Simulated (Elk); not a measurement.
# LiO (P4/mmm) in Elk: reference runs

Aim: a first look at LiO with PBE, on the cell as given and on a disturbed one.

Program: Elk 11.2.3 (patched build). These are calculated values, not measurements. Logs are shortened: lines on timing, memory, paths and dates and some standing lists are left out, and cuts for length are marked.

## Step 1: The structure

It takes space group P4/mmm (No. 123, tetragonal). The conventional cell has a = 2.672 Å, b = 2.672 Å, c = 2.132 Å, α = 90.00°, β = 90.00°, γ = 90.00°. O (site symmetry 4/mmm) is surrounded by 2 O at 2.13 Å and 8 Li at 2.17 Å. Li (site symmetry 4/mmm) is surrounded by 2 Li at 2.13 Å and 8 O at 2.17 Å.

The cell comes from a database or a generator and needn't be the stable form of this composition.

## Step 2: Single point, PBE

Contents of elk.in:

```
tasks
  0
  33
  43
  53

xctype
  20

rgkmax
  10.0

gmaxvr
  20.0

lmaxapw
  10

lmaxo
  10

nrmtscf
  1.5

nxlo
  2

lorbcnd
  .true.

nempty
  8

epspot
  1e-06

epsengy
  1e-05

maxscl
  120

stype
  3

swidth
  0.001837466

tforce
  .true.

plot3d
  0 0 0
  1 0 0
  0 1 0
  0 0 1
  14 14 11

tshift
  .false.

sppath
  './'

avec
  5.04860365291 0.00000000000 0.00000000000
  0.00000000000 5.04860365291 0.00000000000
  0.00000000000 0.00000000000 4.02867311002

atoms
  2
  'O.in'
  1
  0.5000000000 0.5000000000 0.5000000000   0.000 0.000 0.000
  'Li.in'
  1
  0.0000000000 0.0000000000 0.0000000000   0.000 0.000 0.000

ngridk
  10 10 12
```

Contents of O.in:

```
 'O'                                        : spsymb
 'oxygen'                                   : spname
  -8.00000                                  : spzn
   29165.12205                              : spmass
  0.707107E-06    1.8000    30.4661    300    : rminsp, rmt, rmaxsp, nrmt
   4                                        : nstsp
   1   0   1   2.00000  T                   : nsp, lsp, ksp, occsp, spcore
   2   0   1   2.00000  F
   2   1   1   2.00000  F
   2   1   2   2.00000  F
   1                                        : apword
    0.1500   0  F                           : apwe0, apwdm, apwve
   0                                        : nlx
   3                                        : nlorb
   0   2                                    : lorbl, lorbord
    0.1500   0  F                           : lorbe0, lorbdm, lorbve
    0.1500   1  F
   1   2                                    : lorbl, lorbord
    0.1500   0  F                           : lorbe0, lorbdm, lorbve
    0.1500   1  F
   0   2                                    : lorbl, lorbord
    0.1500   0  F                           : lorbe0, lorbdm, lorbve
   -0.8727   0  T
```

Contents of Li.in:

```
 'Li'                                       : spsymb
 'lithium'                                  : spname
  -3.00000                                  : spzn
   12652.66898                              : spmass
  0.115470E-05    1.8000    55.0825    300    : rminsp, rmt, rmaxsp, nrmt
   2                                        : nstsp
   1   0   1   2.00000  F                   : nsp, lsp, ksp, occsp, spcore
   2   0   1   1.00000  F
   1                                        : apword
    0.1500   0  F                           : apwe0, apwdm, apwve
   0                                        : nlx
   3                                        : nlorb
   0   2                                    : lorbl, lorbord
    0.1500   0  F                           : lorbe0, lorbdm, lorbve
    0.1500   1  F
   1   2                                    : lorbl, lorbord
    0.1500   0  F                           : lorbe0, lorbdm, lorbve
    0.1500   1  F
   0   2                                    : lorbl, lorbord
    0.1500   0  F                           : lorbe0, lorbdm, lorbve
   -1.8784   0  T
```

Potentials or basis: APW+lo converged.

Launch:

```
$ OMP_NUM_THREADS=2 elk
```

INFO.OUT:

```text
┌─────────────────────────┐
│ Elk code version 11.2.3 │
└─────────────────────────┘

All units are atomic (Hartree, Bohr, etc.)

┌─────────────────────────────────────────────────┐
│ Ground-state run starting from atomic densities │
└─────────────────────────────────────────────────┘

Lattice vectors :
   5.048603653       0.000000000       0.000000000
   0.000000000       5.048603653       0.000000000
   0.000000000       0.000000000       4.028673110

Reciprocal lattice vectors :
   1.244539231       0.000000000       0.000000000
   0.000000000       1.244539231       0.000000000
   0.000000000       0.000000000       1.559616562

Unit cell volume      :    102.6844270
Brillouin zone volume :    2.415655622

Muffin-tin inner radius fraction :   0.1000000000E-01

Nuclei treated as point charges

Species : 1 (O)
 parameters loaded from : O.in
 name : oxygen
 nuclear charge    :   -8.000000000
 electronic charge :    8.000000000
 atomic mass :    29165.12205
 muffin-tin radius :    1.800000000
 number of radial points in muffin-tin :    449
 inner part over the whole radius :   0.9710419873E-02
 number on inner part of muffin-tin    :    312
 approximate nuclear radius :   0.5115538663E-04
 number of mesh points to nuclear radius :    140
 atomic positions (lattice), magnetic fields (Cartesian) :
  1 :   0.50000000  0.50000000  0.50000000    0.00000000  0.00000000  0.00000000

Species : 2 (Li)
 parameters loaded from : Li.in
 name : lithium
 nuclear charge    :   -3.000000000
 electronic charge :    3.000000000
 atomic mass :    12652.66898
 muffin-tin radius :    1.800000000
 number of radial points in muffin-tin :    449
 inner part over the whole radius :   0.9897013335E-02
 number on inner part of muffin-tin    :    308
 approximate nuclear radius :   0.4000070961E-04
 number of mesh points to nuclear radius :    122
 atomic positions (lattice), magnetic fields (Cartesian) :
  1 :   0.00000000  0.00000000  0.00000000    0.00000000  0.00000000  0.00000000

Total number of atoms per unit cell :    2
Total muffin-tin volume :    48.85804895
 ratio of muffin-tin to unit cell volume :   0.4758077769

Spin treatment :
 spin-unpolarised

Number of Bravais lattice symmetries :   16
Number of crystal symmetries         :   16
Crystal has inversion symmetry
Real symmetric eigensolver will be used

k-point grid :     10    10    12
k-point offset :    0.000000000       0.000000000       0.000000000
k-point set is reduced with full crystal symmetry group
Total number of k-points :      147

Muffin-tin radius times maximum |G+k| :    10.00000000
 using average radius
Maximum |G+k| for APW functions       :    5.555555556
Maximum (1/2)|G+k|²                   :    15.43209877
Maximum |G| for potential and density :    20.00000000
Constant for pseudocharge density :    9
 order of it for each species :   16  16
 order of it for pair densities of each species (exact exchange by exxq0 0: 20) :   16  16
Radial integration step length :    1

G-vector grid sizes :     35    35    27
Number of G-vectors :    13917

Maximum angular momentum used for
 APW functions            :   10
 outer part of muffin-tin :   10
 inner part of muffin-tin :    2

Total nuclear charge    :   -11.00000000
Total core charge       :    2.000000000
Total valence charge    :    9.000000000
Total excess charge     :    0.000000000
Total electronic charge :    11.00000000

Effective Wigner radius, rₛ :    1.306194237

Number of empty states         :     16
Total number of valence states :     21
Total number of core states    :      2

Conduction state local-orbitals added automatically
Third-order local-orbitals added for an l without core states : F
Total number of local-orbitals :    276

Exchange-correlation functional :     20     0     0
 Perdew-Burke-Ernzerhof, Phys. Rev. Lett. 77, 3865 (1996)
 gradient requirement :    1
 generalised gradient approximation (GGA)

Smearing type :    3
[... 16 lines left out ...]

Energies :
 Fermi                       :    -0.40025991858121E-01
 sum of occupied eigenvalues :     -42.355499388255
 electron kinetic            :      82.907191770199
 core electron kinetic       :      58.328249824462
 Coulomb                     :     -155.39045904369
 Coulomb potential           :     -110.31540033125
 nuclear-nuclear             :     -26.051800398055
 electron-nuclear            :     -149.21695289587
 Madelung                    :     -100.23275887807
 xc potential                :     -14.947290827202
 exchange                    :     -10.116391778523
 correlation                 :    -0.35142787706871
 electron entropic           :    -0.22711820593060E-03
 total energy                :     -82.951314047292

Density of states at Fermi energy :    20.55386502
 (states/Hartree/unit cell)

Estimated indirect band gap :   0.8051691434E-03
 from k-point 106 to k-point 115
Estimated direct band gap   :   0.1338204331E-01
 at k-point 128

Charges :
 core                        :    2.000000000
 valence                     :    9.000000000
 interstitial                :    1.282618285
 muffin-tins (core leakage)
  species : 1 (O)
   atom 1                    :    7.547175116     ( -0.9510226282E-06)
  species : 2 (Li)
   atom 1                    :    2.170206599     (   0.000000000    )
 total in muffin-tins        :    9.717381715
 total calculated charge     :    11.00000182
 total charge                :    11.00000000
 error                       :   0.1823532948E-05

┌─────────────────┐
│ Loop number : 2 │
└─────────────────┘

Energies :
 Fermi                       :    -0.38531996635494E-01
 sum of occupied eigenvalues :     -42.340804762879
 electron kinetic            :      82.473366378363
 core electron kinetic       :      58.202045908978
 Coulomb                     :     -155.38106220168
 Coulomb potential           :     -110.31487019773
 nuclear-nuclear             :     -26.051800398055
 electron-nuclear            :     -149.19830154181
 Madelung                    :     -100.22362710282
 xc potential                :     -14.499300943509
 exchange                    :     -10.114940357702
 correlation                 :    -0.35145230499806
 electron entropic           :    -0.22830085197048E-03
 total energy                :     -83.374316786870

Density of states at Fermi energy :    20.64333606
 (states/Hartree/unit cell)

Estimated indirect band gap :   0.8078093433E-03
 from k-point 106 to k-point 115
Estimated direct band gap   :   0.1340985676E-01
 at k-point 128

Charges :
 core                        :    2.000000000
 valence                     :    9.000000000
 interstitial                :    1.283866294
 muffin-tins (core leakage)
  species : 1 (O)
   atom 1                    :    7.545495468     ( -0.9510171992E-06)
  species : 2 (Li)
   atom 1                    :    2.170638238     (   0.000000000    )
 total in muffin-tins        :    9.716133706
 total calculated charge     :    11.00000182
 total charge                :    11.00000000
 error                       :   0.1822400760E-05

RMS change in Kohn-Sham potential (target) :    9.760821174     (  0.1000000000E-05)
Absolute change in total energy (target)   :   0.4230027396     (  0.1000000000E-04)

[... 12 loops left out; their totals and residuals stand in TOTENERGY.OUT and RMSDVS.OUT ...]

┌──────────────────┐
│ Loop number : 15 │
└──────────────────┘

Energies :
 Fermi                       :     0.88849784348391E-01
 sum of occupied eigenvalues :     -41.051728519880
 electron kinetic            :      82.576629736670
 core electron kinetic       :      58.300942708920
 Coulomb                     :     -154.95738850529
 Coulomb potential           :     -110.26210728730
 nuclear-nuclear             :     -26.051800398055
 electron-nuclear            :     -148.36047183584
 Madelung                    :     -99.826334861637
 xc potential                :     -13.366250969249
 exchange                    :     -10.048363167768
 correlation                 :    -0.35287473523653
 electron entropic           :    -0.34009138448643E-03
 total energy                :     -82.782336763007

Density of states at Fermi energy :    30.21511775
 (states/Hartree/unit cell)

Estimated indirect band gap :   0.1755295153E-02
 from k-point 50 to k-point 46
Estimated direct band gap   :   0.8329880170E-02
 at k-point 133

Charges :
 core                        :    2.000000000
 valence                     :    9.000000000
 interstitial                :    1.334413738
 muffin-tins (core leakage)
  species : 1 (O)
   atom 1                    :    7.470591563     ( -0.9507880518E-06)
  species : 2 (Li)
   atom 1                    :    2.194994699     (   0.000000000    )
 total in muffin-tins        :    9.665586262
 total calculated charge     :    11.00000170
 total charge                :    11.00000000
 error                       :   0.1696600966E-05

RMS change in Kohn-Sham potential (target) :   0.1740081822E-06 (  0.1000000000E-05)
Absolute change in total energy (target)   :   0.2689960738E-05 (  0.1000000000E-04)

Convergence targets achieved

┌──────────────────┐
│ Loop number : 16 │
└──────────────────┘

Energies :
 Fermi                       :     0.88849794648785E-01
 sum of occupied eigenvalues :     -41.051728284949
 electron kinetic            :      82.576629858104
 core electron kinetic       :      58.300942728892
 Coulomb                     :     -154.95738848774
 Coulomb potential           :     -110.26210727045
 nuclear-nuclear             :     -26.051800398055
 electron-nuclear            :     -148.36047180919
 Madelung                    :     -99.826334852517
 xc potential                :     -13.366250872605
 exchange                    :     -10.048363154895
 correlation                 :    -0.35287473678075
 electron entropic           :    -0.34009164755178E-03
 total energy                :     -82.782336612960

Density of states at Fermi energy :    30.21514110
 (states/Hartree/unit cell)

Estimated indirect band gap :   0.1755295002E-02
 from k-point 50 to k-point 46
Estimated direct band gap   :   0.8329880435E-02
 at k-point 133

Charges :
 core                        :    2.000000000
 valence                     :    9.000000000
 interstitial                :    1.334413737
 muffin-tins (core leakage)
  species : 1 (O)
   atom 1                    :    7.470591562     ( -0.9507883871E-06)
  species : 2 (Li)
   atom 1                    :    2.194994701     (   0.000000000    )
 total in muffin-tins        :    9.665586263
 total calculated charge     :    11.00000170
 total charge                :    11.00000000
 error                       :   0.1696601402E-05

┌──────────────────────────────┐
│ Self-consistent loop stopped │
└──────────────────────────────┘

Wrote STATE.OUT

Warning : forces can be off the total's slope at a low rgkmax or by a GGA

Forces :
 species :    1 (O)
  atom :    1
   Hellmann-Feynman          :     0.00000000    0.00000000    0.00000000
   IBS                       :    -0.00000000    0.00000000    0.00000000
   total force               :     0.00000000    0.00000000    0.00000000
   total magnitude           :     0.00000000
 species :    2 (Li)
  atom :    1
   Hellmann-Feynman          :     0.00000000   -0.00000000    0.00000000
   IBS                       :     0.00000000    0.00000000    0.00000000
   total force               :     0.00000000    0.00000000    0.00000000
   total magnitude           :     0.00000000
```

Run time: 2.4 min. Hardware: 2 threads of Arm Neoverse V1, shared host; peak memory 0.18 GiB.

Results:

```yaml
Free_energy: -2252.6221 eV
Band_gap_on_the_k_mesh: none (metal or under the smearing width)
Density_of_states_at_the_Fermi_level: 1.11 states/eV per cell
```

Levels at points of the mesh, in eV from the Fermi level:
```
           k point  band 1  band 2  band 3  band 4  band 5  band 6  band 7  band 8  band 9
(0.00, 0.00, 0.00)  -43.81  -18.35   -1.32   -1.32    1.83    8.49   14.77   18.93   18.93
(0.50, 0.00, 0.00)  -43.77  -17.82   -4.63   -0.72    2.05    9.41   14.31   15.85   24.80
(0.50, 0.50, 0.00)  -43.74  -17.03   -4.54   -4.54    2.21   11.34   14.30   14.30   24.05
(0.00, 0.00, 0.50)  -43.60  -15.97   -5.39    0.24    0.24    8.57   16.62   18.54   18.54
(0.50, 0.00, 0.50)  -43.57  -15.27   -5.05   -2.94    0.55   12.42   12.78   15.31   19.05
(0.50, 0.50, 0.50)  -43.55  -14.72   -4.17   -1.79   -1.79    8.98   10.45   10.45   24.08
```

Caveat: an odd number of electrons without spin polarisation forces a metal; a magnetic or distorted state may lie lower; forces at this basis size can be off by some per cent.

## Step 3: Single point, PBE (atoms moved at random, drawn with an rms of 0.05 Å)

elk.in, as its differences from that of step 2:

```diff
@@ -2,5 +2,2 @@
   0
-  33
-  43
-  53
 
@@ -51,12 +48,2 @@
 
-plot3d
-  0 0 0
-  1 0 0
-  0 1 0
-  0 0 1
-  14 14 11
-
-tshift
-  .false.
-
 sppath
@@ -73,6 +60,6 @@
   1
-  0.5000000000 0.5000000000 0.5000000000   0.000 0.000 0.000
+  0.5025760000 0.4870040000 0.4942330000   0.000 0.000 0.000
   'Li.in'
   1
-  0.0000000000 0.0000000000 0.0000000000   0.000 0.000 0.000
+  0.0144600000 0.0163860000 -0.0179770000   0.000 0.000 0.000
```

O.in is that of step 2.

Li.in is that of step 2.

Potentials or basis: APW+lo converged.

Launch:

```
$ OMP_NUM_THREADS=2 elk
```

Run time: 44 min. Hardware: 2 threads of Arm Neoverse V1, shared host; peak memory 0.4 GiB.

It converged, with:

| Quantity | Value |
| --- | --- |
| Free energy | -2252.6167 eV |
| Largest force | 0.127 eV/Å |
| Band gap on the k mesh | none (metal or under the smearing width) |
| Density of states at the Fermi level | 1.11 states/eV per cell |

Forces on the atoms (eV/Å):
```
O    0.049  0.114 -0.026
Li  -0.049 -0.114  0.026
```

Levels at points of the mesh, in eV from the Fermi level:
```tsv
k point	band 1	band 2	band 3	band 4	band 5	band 6	band 7	band 8
(0.00, 0.00, 0.00)	-43.79	-18.35	-1.33	-1.31	1.83	8.46	14.70	18.99
(0.50, 0.00, 0.00)	-43.75	-17.82	-4.62	-0.72	2.05	9.45	14.09	16.17
(0.00, 0.50, 0.00)	-43.75	-17.82	-4.62	-0.72	2.05	9.41	14.31	15.95
(0.50, 0.50, 0.00)	-43.72	-17.04	-4.53	-4.52	2.21	11.18	14.32	14.54
(0.00, 0.00, 0.50)	-43.58	-15.97	-5.38	0.24	0.24	8.61	16.46	18.55
(0.50, 0.00, 0.50)	-43.55	-15.27	-5.06	-2.94	0.55	12.31	12.92	15.37
(0.00, 0.50, 0.50)	-43.55	-15.27	-5.05	-2.93	0.55	12.28	12.83	15.50
(0.50, 0.50, 0.50)	-43.53	-14.72	-4.18	-1.80	-1.78	9.03	10.46	10.49
```

Caveat: an odd number of electrons without spin polarisation forces a metal; a magnetic or distorted state may lie lower; forces at this basis size can be off by some per cent.

[end of part 1 of 3]
